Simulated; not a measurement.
MnRh:

```
CELL_PARAMETERS angstrom
3.04400 0.00000 0.00000
0.00000 3.04400 0.00000
0.00000 0.00000 3.04400
ATOMIC_POSITIONS crystal
Rh 0.50000 0.50000 0.50000
Mn 0.00000 0.00000 0.00000
```

Base run:

- Program: an electronic-structure code
- Functional: LDA
- Potentials or basis: all-electron LAPW, scalar-relativistic
- Cutoff: 277 eV (chosen from the basis error)
- Basis error allowed: 0.001 eV/atom
- k mesh: 9 × 9 × 9
- Occupations: fermi-dirac, width 0.05 eV
- Spin: collinear spin, ferromagnetic start
- Starting moments: [0.6, 4.0] μB

Its results: pressure -16.5 GPa; net moment 4.06 μB per cell; site moments Rh +0.55; Mn +3.45 μB.

Task: The run is repeated on the same cell with these changes: functional from LDA to PBEsol. What comes out?

Result: Pressure -10.2 GPa; net moment 4.08 μB per cell; site moments Rh +0.52; Mn +3.52 μB.

PBEsol binds less tightly than LDA, so the same cell stands under more pressure.

Wall-clock times with 2 atoms in the input: LDA band structure, 5.6 s; PBEsol band structure, 6.3 s. They ran on 2 threads of AMD EPYC 9R45 (Zen 5). Each time covers all that its run computed. The hosts were shared, so the times are rough. The program was a development build.
